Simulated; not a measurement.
## ZrS2: ideal shear of a crystal plane

Theory: DFT PBEsol, scalar-relativistic, plane waves, PAW. The runs took a 420 eV cutoff, a Γ-centred 7×5×3 mesh and Gaussian smearing (0.05 eV). No spin polarisation. Energies are free energies at this smearing, counted from the undisturbed cell; pressure is positive in compression.

The starting cell (relaxed at this level):

```
Zr S
1.0
     1.81369   -3.14141    0.00000
     0.00000    0.00000   -5.88079
    10.88216    6.28282    0.00000
Zr S
4 8
Direct
  0.50000 0.00000 0.20835
  0.00000 0.00000 0.45835
  0.50000 0.00000 0.70835
  0.00000 0.00000 0.95835
  0.50000 0.75291 0.04168
  0.00000 0.75291 0.29168
  0.50000 0.75291 0.54168
  0.00000 0.75291 0.79168
  0.00000 0.24709 0.12502
  0.50000 0.24709 0.37502
  0.00000 0.24709 0.62502
  0.50000 0.24709 0.87502
```

The cell holds layers and no dispersion correction was added, so their binding is poorly described.

The cut lies on the cell's a–b face, a (1 0 0) plane (indices in the standard cell, whose axes needn't be the Cartesian ones shown) of area 21.33 Å², between layers 1.05 Å apart. Vector c is tilted by f times 1·a + 0·b (length 3.627 Å) with the atoms' Cartesian places fixed: one unrelaxed fault a cell. The traction is dγ/du, the slope of γ against the slip u in Å. Some rows repeat others by symmetry and weren't run.

```
     f  γ (mJ/m²) traction (GPa)
0.0000          0             0.0
0.1000        238            13.8
0.2000       1060            31.9
0.3000       2500            45.1
0.4000       4052            35.5
0.5000       4748             0.0
0.6000       4052           -35.5
0.7000       2500           -45.1
0.8000       1060           -31.9
0.9000        238           -13.8
```

Read off the first barrier and the stress needed to climb it, and compare with Frenkel's sinusoid.

The first sampled maximum lies at f = 0.500, a slip of 1.81 Å, with γ ≈ 4748 mJ/m², which stands in for the unstable fault energy γ_us, and the steepest sampled slope before it is 45.1 GPa. A sinusoid γ = γ_us sin²(πu/λ) with its maximum there has λ = 3.63 Å and a largest slope πγ_us/λ = 41.1 GPa (1 mJ/m² per Å = 0.01 GPa). The stand-in is too high: the stress and forces give a traction of 156.7 GPa across the line at this point, so it is no saddle, and slip that bends off the line crosses lower.

Is there a metastable fault on this line?

Apart from points where γ returns to about zero, no local minimum shows among the samples, so at this sampling the line offers no fault for a dislocation to split on; a fault can still lie off the line.

The cut is rigid; relaxing the faces lowers these energies and usually the stresses.

Cost: 6 runs of about 7.8 core-minutes in all, on Arm Neoverse V1 (shared hosts).